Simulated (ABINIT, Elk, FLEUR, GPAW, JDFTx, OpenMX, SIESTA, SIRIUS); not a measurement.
The band gap of CsPbCl3

Space group Pm-3m (No. 221). a = 5.605 Å, b = 5.605 Å, c = 5.605 Å, α = 90.00°, β = 90.00°, γ = 90.00°
```json
{"atom": "Pb", "site": "1b", "symmetry": "m-3m", "x": "0.5000", "y": "0.5000", "z": "0.5000"}
{"atom": "Cs", "site": "1a", "symmetry": "m-3m", "x": "0.0000", "y": "0.0000", "z": "0.0000"}
{"atom": "Cl", "site": "3c", "symmetry": "4/mm.m", "x": "0.5000", "y": "0.0000", "z": "0.5000"}
```

```tsv
rung	level	program and potentials	cutoff (eV)	k mesh	task	core time	chip	band gap (eV)	notes
LDA	LDA	ABINIT, JTH PAW LDA v2.0	680	2 × 2 × 2	single point	-	Arm Neoverse V1	1.66	coarse mesh
GGA	PBE	ABINIT, JTH PAW PBE v2.0	680	2 × 2 × 2	single point	-	Arm Neoverse V1	1.88	coarse mesh
LDA	LDA	ABINIT, PseudoDojo NC SR LDA v0.4.1 standard	707	4 × 4 × 4	single point	-	Arm Neoverse V2	1.74	-
GGA	PBE	ABINIT, PseudoDojo NC SR PBE v0.4.1 standard	707	4 × 4 × 4	single point	-	Arm Neoverse V1	1.93	-
GGA	RPBE	GPAW, the program's PAW data sets (release 1.2.1) made for this functional	400	4 × 4 × 4	dielectric tensor	2.2 min	AMD EPYC 9R45 Zen 5	1.99	-
LDA	LDA	JDFTx, PseudoDojo-SR-LDA-0.4.1-standard with smoothed tails	762	5 × 5 × 5	band structure	-	Arm Neoverse V2	1.75	from the band path
GGA	PBE	SIESTA, files PseudoDojo sr-pbe-0.4.1-standard, DZP (energy shift 0.003 Ry; two zetas on semicore shells; d shell added on Cs)	-	5 × 5 × 5	band structure	-	Intel Xeon Skylake/Cascade Lake	1.92	atomic basis; from the band path
LDA	LDA	GPAW, the program's PAW data sets (release 1.2.1) made for this functional	450	4 × 4 × 4	optical spectrum	4.7 min	Arm Neoverse V2	1.68	-
LDA	LDA	Elk, all-electron APW+lo	-	5 × 5 × 5	band structure	-	Intel Xeon Skylake/Cascade Lake	1.76	from the band path
GGA	PBEsol	Elk, all-electron APW+lo	-	5 × 5 × 5	band structure	-	Intel Xeon Skylake/Cascade Lake	1.82	from the band path
GGA	PBEsol	FLEUR, all-electron, FLAPW	-	5 × 5 × 5	band structure	-	AMD EPYC 9R45 Zen 5	1.81	from the band path
GGA	PBE	Elk, all-electron APW+lo	-	5 × 5 × 5	band structure	-	Intel Xeon Skylake/Cascade Lake	1.95	from the band path
GGA	PBE	SIRIUS, all-electron FP-LAPW (Koelling-Harmon valence), apw+lo standard	-	5 × 5 × 5	band structure	-	Arm Neoverse V2	1.94	from the band path
GGA	PBE	OpenMX, OpenMX 2013 PBE set, Pb8.0-s3p2d2f2, Cs12.0-s3p2d2f1, Cl7.0-s3p2d2f1, grid cutoff 500 Ry	-	5 × 5 × 5	band structure	-	Intel Xeon 6975P-C Granite Rapids	1.84	atomic basis; from the band path
model potential	TB-mBJ	Elk, all-electron APW+lo	-	5 × 5 × 5	band structure	-	Intel Xeon Skylake/Cascade Lake	2.89	from the band path
```

Times are single runs on shared hosts and different chips, so they are rough; meshes, cutoffs and the tasks' sizes weigh on the time. All rows: no spin polarisation. Gaps are the least found on the k mesh or the band path, and a mesh can miss the band edges. The cell comes from a database and isn't always the measured one. Meshes differ between rows, which moves values too. All levels ran on this one cell, unrelaxed unless noted. Meshes are those of the run's cell of 5 atoms unless a note names another. Runs on faulty files, with rough fits or with known faults for this quantity aren't shown. No row holds spin-orbit coupling.

By rung: LDA 1.68 to 1.76; GGA 1.81 to 1.99; model potential 2.89; LDA on coarse meshes 1.66; GGA on coarse meshes 1.88; GGA in atomic bases 1.84 to 1.92 (eV).
